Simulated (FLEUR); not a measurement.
# MoRu (P-6m2) in FLEUR: a series of runs, part 2 of 2

FLEUR MaX-R8.1 (later development tree). Earlier steps stand in the parts before.

**5. Equation of state, r2SCAN, 14.91 Å³/atom**

Changes to inp.xml since step 4:

```diff
@@ -27,3 +27,3 @@
       <xi:include xmlns:xi="http://www.w3.org/2001/XInclude" href="sym.xml"> </xi:include>
-      <bulkLattice scale="0.9864848297">
+      <bulkLattice scale="1.0000000000">
          <bravaisMatrix>
```

The run is started by

```sh
inpgen -f crystal.txt -profile fastHighL
# inp.xml edited to the form shown
fleur_MPI
```

It took 76 s on 1 thread of Arm Neoverse V2, shared host; peak memory 0.1 GiB.

The run converged. Its results:

- Free energy: -233521.7500 eV
- Band gap on the k mesh: none (metal or under the smearing width)
- Valence electrons inside the program's atomic spheres: Ru 14.15; Mo 11.70 (radii Ru 2.33, Mo 2.33 bohr)

Caveat: the meta-GGA is that of a development version, with a GGA for the radial functions and cores and without core tails.

**6. Equation of state, r2SCAN, 15.51 Å³/atom (volume scaled by 1.04)**

Changes to inp.xml since step 5:

```diff
@@ -27,3 +27,3 @@
       <xi:include xmlns:xi="http://www.w3.org/2001/XInclude" href="sym.xml"> </xi:include>
-      <bulkLattice scale="1.0000000000">
+      <bulkLattice scale="1.0131594038">
          <bravaisMatrix>
```

Potentials or basis: all-electron, FLAPW.

The run is started by

```sh
inpgen -f crystal.txt -profile fastHighL
# inp.xml edited to the form shown
fleur_MPI
```

Run time: 80 s. Hardware: 1 thread of Arm Neoverse V2, shared host; peak memory 0.11 GiB.

The run converged. Its results:

| Property | Result |
| --- | --- |
| Free energy | -233521.6618 eV |
| Band gap on the k mesh | none (metal or under the smearing width) |
| Valence electrons inside the program's atomic spheres | Ru 14.09; Mo 11.64 (radii Ru 2.33, Mo 2.33 bohr) |

Caveat: the meta-GGA is that of a development version, with a GGA for the radial functions and cores and without core tails.

**7. Equation of state, r2SCAN, 15.80 Å³/atom (volume scaled by 1.06)**

Changes to inp.xml since step 6:

```diff
@@ -27,3 +27,3 @@
       <xi:include xmlns:xi="http://www.w3.org/2001/XInclude" href="sym.xml"> </xi:include>
-      <bulkLattice scale="1.0131594038">
+      <bulkLattice scale="1.0196128224">
          <bravaisMatrix>
```

The run is started by

```sh
inpgen -f crystal.txt -profile fastHighL
# inp.xml edited to the form shown
fleur_MPI
```

Run time: 87 s. Hardware: 1 thread of Arm Neoverse V2, shared host; peak memory 0.11 GiB.

The run converged. Its results:

| Property | Result |
| --- | --- |
| Free energy | -233521.5934 eV |
| Band gap on the k mesh | none (metal or under the smearing width) |
| Valence electrons inside the program's atomic spheres | Ru 14.06; Mo 11.61 (radii Ru 2.33, Mo 2.33 bohr) |

Caveat: the meta-GGA is that of a development version, with a GGA for the radial functions and cores and without core tails.

**8. Equation of state, r2SCAN**

Potentials or basis: all-electron, FLAPW.

This step only gathers the single runs of the series.

What came out:

| Property | Result |
| --- | --- |
| Equilibrium volume | 14.54 Å³/atom |
| Bulk modulus at fixed shape and positions | 294 GPa |

Energy against volume, from the lowest point:
```csv
volume (Å³/atom),energy (meV/atom)
14.015,15.33
14.314,0.00
14.910,4.72
15.506,48.80
15.805,83.01
```

Caveat: the meta-GGA is that of a development version, with a GGA for the radial functions and cores and without core tails; the cell was scaled at fixed shape and fractional positions, which overstates the stiffness of a crystal with free parameters, most of all of layers and chains.
